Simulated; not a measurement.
The system is ZnO.

```
CELL_PARAMETERS angstrom
0.00000 2.16944 2.16944
2.16944 0.00000 2.16944
2.16944 2.16944 0.00000
ATOMIC_POSITIONS crystal
Zn 0.00000 0.00000 0.00000
O 0.50000 0.50000 0.50000
```

Measurements of this composition are mostly on another form, of space group No. 186.

- Program: an electronic-structure code
- Task: single point
- Functional: PBE
- Potentials or basis: built-in PAW
- Cutoff: 420 eV (not typed: the program's choice for these potentials)
- k mesh: 11 × 11 × 11
- Occupations: fermi-dirac, width 0.05 eV
- Spin: no spin polarisation

On this cell: pressure -1.0 GPa; largest force zero by symmetry; band gap on the k mesh 0.75 eV, indirect (least direct gap 1.94 eV).

The same run follows on a disturbed copy (atoms moved at random, drawn with an rms of 0.05 Å):

```
Zn O
1.0
     0.00000    2.16944    2.16944
     2.16944    0.00000    2.16944
     2.16944    2.16944    0.00000
Zn O
1 1
Cartesian
  0.0278 -0.0473 -0.0079
  2.0934 2.1586 2.1835
```

Task: What changes?

Result: The energy moves by +6.2 meV/atom; pressure -0.1 GPa; largest force 0.236 eV/Å; band gap on the k mesh 0.75 eV, indirect (least direct gap 1.88 eV).

Forces in eV/Å, atoms in the order of the input:
```
Zn  -0.224  0.063  0.037
O    0.224 -0.063 -0.037
```

Stress tensor (GPa, compression positive):
```
 1.55  0.12  0.07
 0.12 -0.80 -0.02
 0.07 -0.02 -1.01
```

Caveats: odd divisions of the mesh miss points on the zone boundary, where band edges often lie, so the gap on the mesh can be too wide.

A k mesh can miss the band edges.

Of two timed runs behind this (PBE single point; inputs of 2 atoms), the shorter took 1.3 s of wall time and the longer 21 s, on one thread of Intel Xeon Platinum 8259CL (Skylake/Cascade Lake). Launch command: `dft run input.yaml --threads 1 --pin off --max-ram 2560MiB --backend cpu --events-out ev --progress --plain --runs-dir out`. The hosts were shared, so the times are rough. The program was a development build.
